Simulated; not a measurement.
Input and command of a plane-wave DFT calculation:

```yaml
crystal:
  lattice:
    - [3.9024008337, 0.0, 0.0]
    - [-1.9512004168, 3.3795782577, 0.0]
    - [0.0, 0.0, 4.84032033]
  atoms:
    - { symbol: Co, position: [0.6666666667, 0.3333333333, 0.24226979] }
    - { symbol: Co, position: [0.6666666667, 0.3333333333, 0.75773021] }
    - { symbol: Co, position: [0.0, 0.0, 0.5] }
    - { symbol: Ge, position: [0.0, 0.0, 0.0] }
    - { symbol: Ge, position: [0.3333333333, 0.6666666667, 0.5] }
basis:
  ecutwfc: 420
kpoints:
  mp_grid: { grid: [12, 12, 8] }
hamiltonian:
  xc: pbesol
scf:
  occupations: { method: gaussian, width: 0.1 }
  lower_state_search: "off"
output:
  forces: true
  stress: true
  eigenvalues: true
```

```bash
dft run input.yaml --threads 1 --pin off --max-ram 2560MiB --backend cpu --events-out ev --progress --plain --runs-dir out
```

Processor: Arm Neoverse N1, 1 thread, on a host shared with other jobs.

How long does it run, and how much memory does it take?

About 49 s on 1 thread of Arm Neoverse N1, with other jobs on the host, peak memory 0.46 GiB. It solves 48 bands at 95 k points (the mesh reduced by the symmetry that the task leaves, which can be less than the crystal's) with about 1265 plane waves, in 9 SCF iterations.
